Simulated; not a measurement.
Runs of the program on NiO2. Symmetry: R-3m, No. 166, trigonal system. The conventional cell has a = 2.804 Å, b = 2.804 Å, c = 20.923 Å, α = 90.00°, β = 90.00°, γ = 120.00°. Ni (site symmetry -3m) is surrounded by 6 O at 1.88 Å. O (site symmetry 3m) has 3 Ni at 1.88 Å as nearest neighbours. The cell comes from a database or a generator and needn't be the stable form of this composition.

```csv
fixed moment (μB),k mesh,smearing,pressure (GPa),moment (μB),largest force (eV/Å)
1.2,9 × 9 × 9,fermi-dirac 0.05 eV,5.6,1.20,0.18
-,11 × 11 × 11,gaussian 0.011 eV,(d),0.00,0.03
0.5,9 × 9 × 9,fermi-dirac 0.05 eV,(b),0.50,(c)
2.0,9 × 9 × 9,fermi-dirac 0.05 eV,9.3,2.00,(a)
1.5,9 × 9 × 9,fermi-dirac 0.05 eV,7.0,1.50,0.29
```

Alike in all rows: task single point; level PBE; potentials or basis built-in PAW; spin collinear, ferromagnetic start; cell as given; cutoff (eV) 420.

Problem. Estimate the missing entries.

Solution. (a) 0.45; (b) 2.6; (c) 0.01; (d) 0.9.

Caveats: the total moment is fixed, so each spin has its own Fermi level (some runs); a cell with one magnetic atom can't hold antiferromagnetic order, which such compounds often take (some runs); the thresholds are loose for stress (some runs); the starting moments weren't kept (some runs).

Run times: 5 timed runs behind this (PBE single point; inputs of 3 atoms) took 5.1 to 25 s of wall time each (median 6.2 s), on 2 threads of Arm Neoverse N1 or Arm Neoverse V2. Launch command: `dft run input.yaml --threads 2 --pin off --max-ram 5632MiB --backend cpu --events-out ev --progress --plain --runs-dir out`. The hosts were shared, so the times are rough. The program was a development build.
